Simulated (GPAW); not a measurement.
Runs of GPAW 26.7.0 on Fe. Symmetry: Im-3m, No. 229, cubic system. The conventional cell has a = 2.886 Å, b = 2.886 Å, c = 2.886 Å, α = 90.00°, β = 90.00°, γ = 90.00°. Fe (site symmetry m-3m) is surrounded by 8 Fe at 2.50 Å. 

| task | level | U | cell | optimizer | fmax | max steps | convergence | band path | gap on the mesh (eV) | pressure (GPa) | moment (μB) | relaxed volume (Å³/atom) |
| --- | --- | --- | --- | --- | --- | --- | --- | --- | --- | --- | --- | --- |
| relaxation of cell and atoms | PBEsol+D4 | - | relaxed | BFGS | 0.02 eV/Å | 60 | density=1e-05 forces=0.0001 | - | none | -0.2 | 2.05 | 10.81 |
| band structure | PBEsol+U | Fe d U = 2 eV | as given | - | - | - | - | GHNGPH,PN | - | -2.7 | (b) | - |
| band structure | PBEsol+U | Fe d U = 8 eV | as given | - | - | - | - | GHNGPH,PN | - | 33.0 | 3.39 | - |
| band structure | PBEsol+U | Fe d U = 3 eV | as given | - | - | - | - | GHNGPH,PN | - | 6.4 | 2.92 | - |
| band structure | PBEsol | - | as given | - | - | - | - | GHNGPH,PN | - | -16.0 | 2.26 | - |
| band structure | PBEsol+U | Fe d U = 4 eV | as given | - | - | - | - | GHNGPH,PN | - | 9.2 | (a) | - |
| band structure | PBEsol+U | Fe d U = 6 eV | as given | - | - | - | - | GHNGPH,PN | - | 18.9 | 3.10 | - |
| relaxation of cell and atoms | PBEsol+D3(BJ)+ATM | - | relaxed | BFGS | 0.02 eV/Å | 60 | density=1e-05 forces=0.0001 | - | none | -0.2 | 2.05 | 10.76 |

Alike in all rows: potentials or basis PAW data sets generated in the run's folder for this functional, pw; spin collinear, ferromagnetic start; k mesh 13 × 13 × 13; cutoff (eV) 600; smearing fermi-dirac 0.05 eV.

Problem. Fill in the values left out.

Solution. (a) 2.94; (b) 2.69.

Caveats: the U is typed as a test and isn't derived for this compound (some runs); each step starts from the last one's moments, so a moment once lost doesn't come back (some runs); the real-space grid changes only in steps as the cell moves (some runs); pairwise dispersion overbinds metals, which lowers pressure and volume (some runs); the pressure on the cell as given is tens of GPa (some runs).

A gap of «none» marks a metal or a gap under the smearing width.

Runs at the PBE level aren't shown here.

Cost: 8 timed runs behind this took 64 to 81 s of wall time each (median 72 s), on one thread of Arm Neoverse V2 or Intel Xeon at 2.5 GHz (Skylake/Cascade Lake). Of these: PBEsol+D4 cell relaxation, 68 s; PBEsol+U band structure (5 runs), 68 to 76 s each; PBEsol band structure, 81 s. The times give a sense of scale, and aren't a controlled comparison. The hosts were shared with other jobs, which can slow a run.
